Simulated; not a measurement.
**Relaxing Cr2B**

All numbers below come from an electronic-structure code, DFT PBE, scalar-relativistic, plane waves, PAW. Cutoff 420 eV, Γ-centred k mesh, Gaussian smearing, no spin polarisation in the final step.

The start is a database structure of Cr2B, space group I4/mcm (No. 140).

```yaml
crystal:
  lattice:
    - [-2.59250, 2.59250, 2.15800]
    - [2.59250, -2.59250, 2.15800]
    - [2.59250, 2.59250, -2.15800]
  atoms:
    - { symbol: Cr, position: [0.66700, 0.16700, 0.83400] }
    - { symbol: Cr, position: [0.16700, 0.33300, 0.50000] }
    - { symbol: Cr, position: [0.33300, 0.83300, 0.16600] }
    - { symbol: Cr, position: [0.83300, 0.66700, 0.50000] }
    - { symbol: B, position: [0.25000, 0.25000, 0.00000] }
    - { symbol: B, position: [0.75000, 0.75000, 0.00000] }
```

Steps on the 6×6×6 mesh (6 atoms). 4 of 4 steps are shown, and the free energy counts from the last. Trial steps that were taken back and renewals of the plane-wave basis can be among the rows.

| step | ΔF (meV/atom) | V (Å³/atom) | P (GPa) | largest force component (eV/Å) |
| --- | --- | --- | --- | --- |
| 1 | 7.3 | 9.67 | -7.99 | 0.032 |
| 2 | 0.2 | 9.45 | -1.86 | 0.012 |
| 3 | -0.2 | 9.39 | 0.10 | 0.003 |
| 4 | 0.0 | 9.39 | 0.09 | 0.004 |

A final relaxation ran on a 12×12×12 mesh. The relaxed crystal, I4/mcm (No. 140):

Space group I4/mcm (No. 140). a = 5.134 Å, b = 5.134 Å, c = 4.276 Å, α = 90.00°, β = 90.00°, γ = 90.00°
```csv
atom,site,symmetry,x,y,z
Cr,8h,m.2m,0.1659,0.6659,0.0000
B,4a,422,0.0000,0.0000,0.2500
```

```json
{
  "Volume per atom": "9.39 Å³",
  "Density": "6.77 g/cm³",
  "Energy over the elements": "-0.38 eV/atom",
  "Gap on the 12×12×12 mesh": "0 eV (a metal)"
}
```

Energies over the elements count from the elements' standard structures at the same level, with no empirical corrections.

The final run used a 12×12×12 mesh on its 6-atom cell and 0.10 eV smearing. For metals, differences of a few meV/atom aren't resolved.

Symmetry constrained the relaxation, so the result can be a saddle point.

Cost: 3 runs of about 1.9 core-minutes in all, on Arm Neoverse V2 (shared hosts).